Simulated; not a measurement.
Input and command of a calculation (plane waves; scalar-relativistic PAW potentials unless the input names others):

```yaml
crystal:
  lattice:
    - [5.0802227344, 0.0, 0.0]
    - [-2.5401113672, 4.3996019449, 0.0]
    - [0.0, 0.0, 5.5583697557]
  atoms:
    - { symbol: Si, position: [0.0, 0.5, 0.3333333333] }
    - { symbol: Si, position: [0.5, 0.5, 0.6666666667] }
    - { symbol: Si, position: [0.5, 0.0, 0.0] }
    - { symbol: O, position: [0.5962747629, 0.7601104729, 0.8333333333] }
    - { symbol: O, position: [0.7922545982, 0.5845091965, 0.5] }
    - { symbol: O, position: [0.7922545982, 0.2077454018, 0.1666666667] }
    - { symbol: O, position: [0.4154908035, 0.2077454018, 0.8333333333] }
    - { symbol: O, position: [0.2077454018, 0.4154908035, 0.5] }
    - { symbol: O, position: [0.2077454018, 0.7922545982, 0.1666666667] }
basis:
  ecutwfc: 420
  ecutrho_ratio: 4
kpoints:
  mp_grid: { grid: [6, 6, 4] }
hamiltonian:
  xc: pbesol
scf:
  occupations: { method: gaussian, width: 0.05 }
output:
  forces: true
  eigenvalues: true
  stress: true
```

```bash
dft run input.yaml --threads 2 --pin off --max-ram 5120MiB --backend cpu --events-out ev --progress --plain --runs-dir out
```

Abridged log:
```
Basis set: ecut = 420 eV, 2461 PW (Γ), exchange–correlation on 72×72×80 points (8 copies of the dense FFT grid, shifted against one another)
Bands: 33, of which v1, the nominal top of the filled ones, is band 24 counted from 1 (23 counted from 0)
Symmetry: 1 space group operations
k-points: 76 of 144 (time reversal used)
SCF iter   1: F=—  HF=-5239.082127 eV  |F-HF|=—  |Δ(HF+E_count)|=         —  Δρ=1.20e-2  dr2=1.35e-1  ethr=1.77e-3  ⟨swp⟩=6.9  Hψ=13990  notcnv=0  defer=67
SCF iter   2: F=—  HF=-5239.044194 eV  |F-HF|=—  |Δ(HF+E_count)|=   3.79e-2  Δρ=1.69e-3  dr2=1.23e-3  ethr=2.82e-4  ⟨swp⟩=2.6  Hψ=5034  notcnv=0  defer=156
SCF iter   3: F=—  HF=-5239.044473 eV  |F-HF|=—  |Δ(HF+E_count)|=   2.80e-4  Δρ=7.24e-4  dr2=3.67e-4  ethr=2.57e-6  ⟨swp⟩=2.1  Hψ=3704  notcnv=0  defer=80
automatic band count: iteration 3 solves 32 bands in place of 33: the levels show a gap, and the empty bands left out lie too high to hold charge; the band table lists the bands solved (type scf.n_extra_bands for more)
SCF iter   4: F=—  HF=-5239.044669 eV  |F-HF|=—  |Δ(HF+E_count)|=   1.96e-4  Δρ=1.18e-4  dr2=1.80e-5  ethr=7.64e-7  ⟨swp⟩=2.9  Hψ=4092  notcnv=0  defer=80
SCF iter   5: F=—  HF=-5239.044677 eV  |F-HF|=—  |Δ(HF+E_count)|=   7.31e-6  Δρ=5.91e-5  dr2=3.64e-6  ethr=3.75e-8  ⟨swp⟩=2.0  Hψ=3755  notcnv=0  defer=80
SCF iter   6: F=—  HF=-5239.044678 eV  |F-HF|=—  |Δ(HF+E_count)|=   1.25e-6  Δρ=1.35e-5  dr2=2.51e-7  ethr=7.58e-9  ⟨swp⟩=2.0  Hψ=3661  notcnv=0  defer=80
SCF iter   7: F=-5239.044678 eV  HF=-5239.044678 eV  |F-HF|=2.21e-8  |Δ(HF+E_count)|=   5.50e-7  Δρ=3.39e-6  dr2=1.45e-8  ethr=2.08e-10  ⟨swp⟩=10.3  Hψ=11315  notcnv=0
SCF 1 converged in 7 iterations: F = -5239.044678 eV  dr2 = 1.45e-8
SCF converged after 7 iterations
Free energy (F): -5239.044678 eV
Harris-Foulkes:  -5239.044678 eV  (|F-HF|=2.21e-8)
Internal energy: -5239.044678 eV  (E = F + TS)
E sigma→0 (E₀):  -5239.044678 eV
Fermi energy:    4.431072 eV
--- Forces (eV/Å), atoms counted from 1 ---
  atom   1  Si    -0.12717413    -0.02003350     0.32191085
  atom   2  Si     0.88330119    -3.93204417    -3.31581361
  atom   3  Si     1.28207606    -1.17736779    -1.10726809
  atom   4  O     -3.24210939     6.98236102     5.31774349
  atom   5  O      0.44963283    -0.22471680    -0.56996653
  atom   6  O     -0.01552959    -0.33797817    -0.34338287
  atom   7  O      0.66405237    -1.37295951     0.16421826
  atom   8  O     -0.15586750    -0.02559415    -0.14250772
  atom   9  O      0.26161850     0.10833601    -0.32493486
--- Stress (GPa, compression-positive) ---
       -3.066802       1.483387       0.673670
        1.483389       5.666145       3.306413
        0.673672       3.306415       2.831936
  P = ⅓ Tr σ = 1.8104 GPa (18.104 kbar)
```

Apart from outputs and empty bands, the input differs from a reference run on usual settings in basis.ecutrho_ratio: not typed → 4. The reference, at the same geometry (not necessarily relaxed), gave pressure 1.81 GPa, largest force 9.356 eV/Å, gap on the mesh 5.41 eV. This run converged in 7 SCF iterations (reference: 7) with an energy at zero smearing within 0.01 meV/atom of the reference's, pressure 1.81 GPa, largest force 9.356 eV/Å, gap on the mesh 5.41 eV.

The run took 9.4 s on 2 threads of Intel(R) Xeon(R) CPU @ 2.60GHz (Ice Lake), on a shared host, peak memory 0.56 GiB.